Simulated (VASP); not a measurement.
# CoPtO2 (R-3m) in VASP: notebook

Runs on CoPtO2. Level: PBEsol. Tasks: relaxation of cell and atoms.

All numbers are computed with VASP 6.6.1; they aren't measurements. Logs are shortened: lines on timing, memory, paths and dates and some standing lists are left out, and cuts for length are marked.

## 1. The crystal as given

It takes space group R-3m (No. 166, trigonal). The conventional cell has a = 2.825 Å, b = 2.825 Å, c = 17.818 Å, α = 90.00°, β = 90.00°, γ = 120.00°. Around Co (site symmetry -3m) lie 6 O at 1.90 Å. Around Pt (site symmetry -3m) lie 2 O at 2.00 Å. Around O (site symmetry 3m) lie 3 Co at 1.90 Å and 1 Pt at 2.00 Å.

The cell is a database's computed one.

## 2. Relaxation of cell and atoms, PBEsol

The input, INCAR:

```
ALGO = Normal ; EDIFF = 1E-6
EDIFFG = -0.01 ; ENCUT = 600
GGA = PS ; IBRION = 2
ISIF = 3 ; ISMEAR = 1
KPAR = 2 ; LASPH = T
LCHARG = F ; LREAL = F
LWAVE = F ; NELM = 80
NSW = 90 ; PREC = Accurate
SIGMA = 0.1
```

The input, KPOINTS:

```
k-points
0
Gamma
  15 15 15
```

The input, POSCAR:

```
CoPtO2
1.0
    1.4122699200      0.8153744200      5.9393891100
   -1.4122699200      0.8153744200      5.9393891100
    0.0000000000     -1.6307488300      5.9393891100
Co Pt O
1 1 2
Direct
    0.5000000000      0.5000000000      0.5000000000
    0.0000000000      0.0000000000      0.0000000000
    0.8877559700      0.8877559700      0.8877559700
    0.1122440300      0.1122440300      0.1122440300
```

Potentials or basis: VASP PAW PBE potentials, release 64 (Co, Pt, O).

Started as:

```sh
$ cat potpaw_PBE.64/Co/POTCAR potpaw_PBE.64/Pt/POTCAR potpaw_PBE.64/O/POTCAR > POTCAR
$ mpirun -np 2 vasp_std > vasp.out
```

OUTCAR:

```text
EDIFF = 1E-6
   EDIFFG = -0.01
   ENCUT = 600
   GGA = PS
   IBRION = 2
   ISIF = 3
   ISMEAR = 1
   LASPH = T
   LREAL = F
   NELM = 80
   NSW = 90
   PREC = Accurate

 ion  position               nearest neighbor table
   1  0.500  0.500  0.500-   4 1.90   3 1.90   4 1.90   4 1.90   3 1.90   3 1.90
   2  0.000  0.000  0.000-   3 2.00   4 2.00
   3  0.888  0.888  0.888-   1 1.90   1 1.90   1 1.90   2 2.00
   4  0.112  0.112  0.112-   1 1.90   1 1.90   1 1.90   2 2.00

  LATTYP: Found a trigonal (rhomboedric) cell.
 ALAT       =     6.1591951399
 COS(alpha) =     0.8948480127

  Lattice vectors:

 A1 = (   1.4122699200,   0.8153744200,   5.9393891100)
 A2 = (  -1.4122699200,   0.8153744200,   5.9393891100)
 A3 = (   0.0000000000,  -1.6307488300,   5.9393891100)

Analysis of symmetry for initial positions (statically):
=====================================================================
 Subroutine PRICEL returns:
 Original cell was already a primitive cell.

 Routine SETGRP: Setting up the symmetry group for a
 trigonal (rhombohedral) supercell.

 Subroutine GETGRP returns: Found 12 space group operations
 (whereof 12 operations were pure point group operations)
 out of a pool of 12 trial point group operations.

The static configuration has the point symmetry D_3d.

Analysis of symmetry for dynamics (positions and initial velocities):
=====================================================================
 Subroutine PRICEL returns:
 Original cell was already a primitive cell.

 Routine SETGRP: Setting up the symmetry group for a
 trigonal (rhombohedral) supercell.

 Subroutine GETGRP returns: Found 12 space group operations
 (whereof 12 operations were pure point group operations)
 out of a pool of 12 trial point group operations.

The dynamic configuration has the point symmetry D_3d.

 Subroutine INISYM returns: Found 12 space group operations
 (whereof 12 operations are pure point group operations),
 and found     1 'primitive' translations

----------------------------------------------------------------------------------------

                                     Primitive cell

  volume of cell :      41.0363

  direct lattice vectors                    reciprocal lattice vectors
     1.412269920  0.815374420  5.939389110     0.354039970  0.204405072  0.056122494
    -1.412269920  0.815374420  5.939389110    -0.354039970  0.204405072  0.056122494
     0.000000000 -1.630748830  5.939389110     0.000000000 -0.408810145  0.056122495

  length of vectors
     6.159195140  6.159195140  6.159195138     0.412644482  0.412644482  0.412644482

  position of ions in fractional coordinates (direct lattice)
     0.500000000  0.500000000  0.500000000
     0.000000000  0.000000000  0.000000000
     0.887755970  0.887755970  0.887755970
     0.112244030  0.112244030  0.112244030

  ion indices of the primitive-cell ions
   primitive index   ion index
                 1           1
                 2           2
                 3           3
                 4           4

----------------------------------------------------------------------------------------

 KPOINTS: k-points

Automatic generation of k-mesh.
 Grid dimensions read from file:
 generate k-points for:   15   15   15

 Generating k-lattice:

  Cartesian coordinates                     Fractional coordinates (reciprocal lattice)
     0.023602665  0.013627005  0.003741500     0.066666667  0.000000000  0.000000000
    -0.023602665  0.013627005  0.003741500     0.000000000  0.066666667  0.000000000
     0.000000000 -0.027254010  0.003741500     0.000000000  0.000000000  0.066666667

  Length of vectors
     0.027509632  0.027509632  0.027509632

  Shift w.r.t. Gamma in fractional coordinates (k-lattice)
     0.000000000  0.000000000  0.000000000

 Subroutine IBZKPT returns following result:
 ===========================================

 Found    344 irreducible k-points:

 Following reciprocal coordinates:
            Coordinates               Weight
  0.000000  0.000000  0.000000      1.000000
  0.066667  0.000000  0.000000      6.000000
  0.133333  0.000000  0.000000      6.000000
  0.200000  0.000000  0.000000      6.000000
  0.266667  0.000000  0.000000      6.000000
  0.333333  0.000000  0.000000      6.000000
[... 16 lines left out ...]
  0.133333  0.133333  0.000000      6.000000
  0.200000  0.133333 -0.000000     12.000000
 [... further k-points ...]
   k-points           NKPTS =    344   k-points in BZ     NKDIM =    344   number of bands    NBANDS=     19
   number of dos      NEDOS =    301   number of ions     NIONS =      4
   total plane-waves  NPLWV = 125000
   dimension x,y,z NGX =    50 NGY =   50 NGZ =   50
   dimension x,y,z NGXF=   100 NGYF=  100 NGZF=  100
   ions per type =               1   1   2
   NGX,Y,Z   is equivalent  to a cutoff of  13.50, 13.50, 13.50 a.u.
   NGXF,Y,Z  is equivalent  to a cutoff of  26.99, 26.99, 26.99 a.u.
 SYSTEM =  unknown system
   PREC   = accura    normal or accurate (medium, high low for compatibility)
   ISTART =      0    job   : 0-new  1-cont  2-samecut
   ICHARG =      2    charge: 1-file 2-atom 10-const
   ISPIN  =      1    spin polarized calculation?
   LNONCOLLINEAR =      F non collinear calculations
   LSORBIT =      F    spin-orbit coupling
   LASPH  =      T    aspherical Exc in radial PAW
   ENCUT  =  600.0 eV  44.10 Ry    6.64 a.u.  12.30 12.30 12.30*2*pi/ulx,y,z
   NELM   =     80;   NELMIN=  2; NELMDL= -5     # of ELM steps
   EDIFF  = 0.1E-05   stopping-criterion for ELM
   LREAL  =      F    real-space projection
   EDIFFG = -.1E-01   stopping-criterion for IOM
   NSW    =     90    number of steps for IOM
   IBRION =      2    ionic relax: 0-MD 1-quasi-New 2-CG
   NFREE  =      1    steps in history (QN), initial steepest desc. (CG)
   ISIF   =      3    stress and relaxation
   ISYM   =      2    0-nonsym 1-usesym 2-fastsym
   POTIM  = 0.5000    time-step for ionic-motion
   TEBEG  =    0.0;   TEEND  =   0.0 temperature during run
   PSTRESS=    0.0 pullay stress
   NELECT =      31.0000    total number of electrons
   NUPDOWN=      -1.0000    fix difference up-down
   EMIN   =  10.00;   EMAX   =-10.00  energy-range for DOS
   EFERMI =   0.00;   METHOD = LEGACY
   ISMEAR =     1;   SIGMA  =   0.10  broadening in eV -4-tet -1-fermi 0-gaus
   EFERMI_NEDOS =   21; number of points for ismear=-14 and -15
   IALGO  =     38    algorithm
   IMIX   =      4    mixing-type and parameters
     AMIX     =   0.40;   BMIX     =  1.00
     AMIX_MAG =   1.60;   BMIX_MAG =  1.00
  volume/ion in A,a.u.               =      10.26        69.23
  Fermi-wavevector in a.u.,A,eV,Ry     =   1.490983  2.817550 30.246177  2.223031
  Thomas-Fermi vector in A             =   2.603696
   LORBIT       =      0    0 simple, 1 ext, 2 COOP (PROOUT), +10 PAW based schemes
   GGA     = PS    functional components
   LHFCALC =     F    Hartree Fock is set to
   AEXX    =    0.0000 exact exchange contribution
   IVDW    =     0    specifies the selected vdW correction
   LEPSILON=     F    determine dielectric tensor
   LRPA    =     F    only Hartree local field effects (RPA)
 conjugate gradient relaxation of ions
 non-spin polarized calculation
 Methfessel and Paxton  Order N= 1 SIGMA  =   0.10
  energy-cutoff  :      600.00
  volume of cell :       41.04
 maximum number of plane-waves:      1403
 NGX is ok and might be reduce to    50
   NGX = 25   NGY = 25   NGZ = 25

--------------------------------------- Ionic step        1  -------------------------------------------

 number of electron      30.9999997 magnetization

 Free energy of the ion-electron system (eV)
  ---------------------------------------------------
  ext. energy  EPLUGINS =         0.00000000
  ---------------------------------------------------
  free energy    TOTEN  =       -28.72793631 eV

  energy without entropy =      -28.72688667  energy(sigma->0) =      -28.72758643

------------------------ aborting loop because EDIFF is reached ----------------------------------------

  FORCE on cell =-STRESS in cart. coord.  units (eV):
  Direction    XX          YY          ZZ          XY          YZ          ZX
  --------------------------------------------------------------------------------------
  -------------------------------------------------------------------------------------
  Total       -1.0700609     -1.0700609     -1.3783148     -0.0000000     -0.0000000      0.0000000
  in kB      -41.7783472    -41.7783470    -53.8134945     -0.0000000     -0.0000000      0.0000000
  external PRESSURE =     -45.7900629 kB  Pullay stress =       0.0000000 kB
[... 213 lines left out ...]
  energy  without entropy=      -28.7371369113  energy(sigma->0) =      -28.73796721

--------------------------------------- Ionic step        7  -------------------------------------------

 number of electron      30.9999996 magnetization

 Free energy of the ion-electron system (eV)
  ---------------------------------------------------
  ext. energy  EPLUGINS =         0.00000000
  ---------------------------------------------------
  free energy    TOTEN  =       -28.73842197 eV

  energy without entropy =      -28.73718152  energy(sigma->0) =      -28.73800849

 E-fermi :   8.9037     XC(G=0): -13.0361

 val. band max:        8.9032071269   @ k =  -0.2000  -0.3333   0.0667
 cond. band min:       8.9038127290   @ k =  -0.2000   0.2000   0.0667
 fundamental gap:      0.0006056022
 Fermi energy:         8.9036864695

 k-point     1 :       0.0000    0.0000    0.0000
  band No.  band energies     occupation
      1     -12.8869      2.00000
      2     -10.8880      2.00000
      3      -1.0696      2.00000
      4       1.6116      2.00000
      5       2.1596      2.00000
      6       2.1596      2.00000
[... 11 lines left out ...]
     18      10.7528     -0.00000
     19      11.6972      0.00000
[... 489 lines left out ...]
      3      -0.5618      2.00000
      4       1.4051      2.00000
      5       2.2770      2.00000
      6       2.4252      2.00000
[... 11 lines left out ...]
     18      10.5173     -0.00000
     19      12.2040      0.00000

 [... further k-points ...]

------------------------ aborting loop because EDIFF is reached ----------------------------------------

  FORCE on cell =-STRESS in cart. coord.  units (eV):
  Direction    XX          YY          ZZ          XY          YZ          ZX
  --------------------------------------------------------------------------------------
  -------------------------------------------------------------------------------------
  Total       -0.0081940     -0.0081940     -0.0108786     -0.0000000     -0.0000000      0.0000000
  in kB       -0.3255924     -0.3255924     -0.4322657     -0.0000000     -0.0000000      0.0000000
  external PRESSURE =      -0.3611502 kB  Pullay stress =       0.0000000 kB
[... 19 lines left out ...]
  FREE ENERGIE OF THE ION-ELECTRON SYSTEM (eV)
  ---------------------------------------------------
  free  energy   TOTEN  =       -28.7384219738 eV

  energy  without entropy=      -28.7371815199  energy(sigma->0) =      -28.73800849

 reached required accuracy - stopping structural energy minimisation
```

Wall time 31 min (2 MPI ranks of Intel Xeon Platinum 8488C (Sapphire Rapids), shared host); peak memory 0.67 GiB.

What came out:

- Free energy: -28.7384 eV
- Relaxed volume: 10.08 Å³/atom
- Relaxed cell: a = 6.127 Å, b = 6.127 Å, c = 6.127 Å, α = 26.48°, β = 26.48°, γ = 26.48°
- Space group after relaxing (to 0.05 Å): R-3m (No. 166)
- Energy gained by relaxing: 2.6 meV/atom
- Ionic steps: 7
- Pressure after relaxing: 0.0 GPa
- Band gap on the k mesh: none (metal or under the smearing width)

Step by step:
| step | energy change (eV) | largest force (eV/Å) | pressure (GPa) | volume (Å³) |
| --- | --- | --- | --- | --- |
| 1 | 0.0000 | 0.0212 | -4.58 | 41.04 |
| 2 | 0.0149 | 0.0172 | 7.76 | 39.32 |
| 3 | -0.0103 | 0.0031 | -0.06 | 40.35 |
| 4 | -0.0103 | 0.0024 | 0.03 | 40.34 |
| 5 | -0.0104 | 0.0382 | 0.04 | 40.31 |
| 6 | -0.0104 | 0.0313 | 0.05 | 40.31 |
| 7 | -0.0105 | 0.0001 | -0.04 | 40.32 |

Final structure:
```
Co Pt O
1.0
     1.40352    0.81032    5.90889
    -1.40352    0.81032    5.90889
     0.00000   -1.62064    5.90889
Co Pt O
1 1 2
Direct
  0.50000 0.50000 0.50000
  0.00000 0.00000 0.00000
  0.88780 0.88780 0.88780
  0.11220 0.11220 0.11220
```

Levels at points of the mesh, in eV from the Fermi level:
| k point | band 14 | band 15 | band 16 | band 17 | band 18 | band 19 |
| --- | --- | --- | --- | --- | --- | --- |
| (0.00, 0.00, 0.00) | -1.68 | -1.68 | -1.56 | 1.85 | 1.85 | 2.79 |

Caveat: the PAW data sets were made with another functional, which shifts forces and pressure a little; an odd number of electrons without spin polarisation forces a metal; a magnetic or distorted state may lie lower; the run has no spin polarisation; semilocal functionals often make such compounds metallic where correlation or magnetic order opens a gap, which also shifts bond lengths. The run has no spin-orbit coupling, so splittings on Pt are missing.

## 3. Relaxation of cell and atoms, PBEsol

This run uses another cell than the first one, of 10.08 Å³/atom, 0.983 times its volume.

Edit INCAR of step 2 so:

```diff
@@ -1,3 +1,3 @@
-ALGO = Normal ; EDIFF = 1E-6
-EDIFFG = -0.01 ; ENCUT = 600
+ALGO = Normal ; EDIFF = 1E-7
+EDIFFG = -0.005 ; ENCUT = 600
 GGA = PS ; IBRION = 2
```

KPOINTS is that of step 2.

The input, POSCAR:

```
CoPtO2                                  
1.0
    1.4035184909      0.8103217800      5.9088920014
   -1.4035184909      0.8103217800      5.9088920014
    0.0000000000     -1.6206435502      5.9088920014
  Co              Pt              O             
     1     1     2
Direct
     0.5000000000000000    0.5000000000000000    0.5000000000000000
     1.0000000000000000    1.0000000000000000    1.0000000000000000
     0.8877985031883472    0.8877985031883472    0.8877985031883445
     0.1122014968116528    0.1122014968116528    0.1122014968116556
```

Potentials or basis: VASP PAW PBE potentials, release 64 (Co, Pt, O).

Started as:

```sh
$ cat potpaw_PBE.64/Co/POTCAR potpaw_PBE.64/Pt/POTCAR potpaw_PBE.64/O/POTCAR > POTCAR
$ mpirun -np 2 vasp_std > vasp.out
```

Run time: 11 min. Hardware: 2 MPI ranks of Intel Xeon Platinum 8488C (Sapphire Rapids), shared host; peak memory 0.64 GiB.

It converged, with:

```
Free energy             : -28.7368 eV
Pressure after relaxing : 0.0 GPa
Band gap on the k mesh  : none (metal or under the smearing width)
```

Final structure:
```cif
data_structure
_symmetry_space_group_name_H-M 'P 1'
_symmetry_Int_Tables_number 1
_cell_length_a 6.1271
_cell_length_b 6.1271
_cell_length_c 6.1271
_cell_angle_alpha 26.484
_cell_angle_beta 26.484
_cell_angle_gamma 26.484
_cell_volume 40.32
loop_
_atom_site_label
_atom_site_type_symbol
_atom_site_fract_x
_atom_site_fract_y
_atom_site_fract_z
_atom_site_occupancy
Co1 Co 0.50000 0.50000 0.50000 1
Pt1 Pt 0.00000 0.00000 0.00000 1
O1 O 0.88780 0.88780 0.88780 1
O2 O 0.11220 0.11220 0.11220 1
```

Levels at points of the mesh, in eV from the Fermi level:
```csv
k point,band 14,band 15,band 16,band 17,band 18,band 19
"(0.00, 0.00, 0.00)",-1.68,-1.68,-1.56,1.85,1.85,2.79
```

Caveat: the relaxation stopped at its first step, so nothing moved; the PAW data sets were made with another functional, which shifts forces and pressure a little; an odd number of electrons without spin polarisation forces a metal; a magnetic or distorted state may lie lower; the run has no spin polarisation; semilocal functionals often make such compounds metallic where correlation or magnetic order opens a gap, which also shifts bond lengths. Spin polarisation is off, so any magnetic state and its effect on volume and gap are missing.
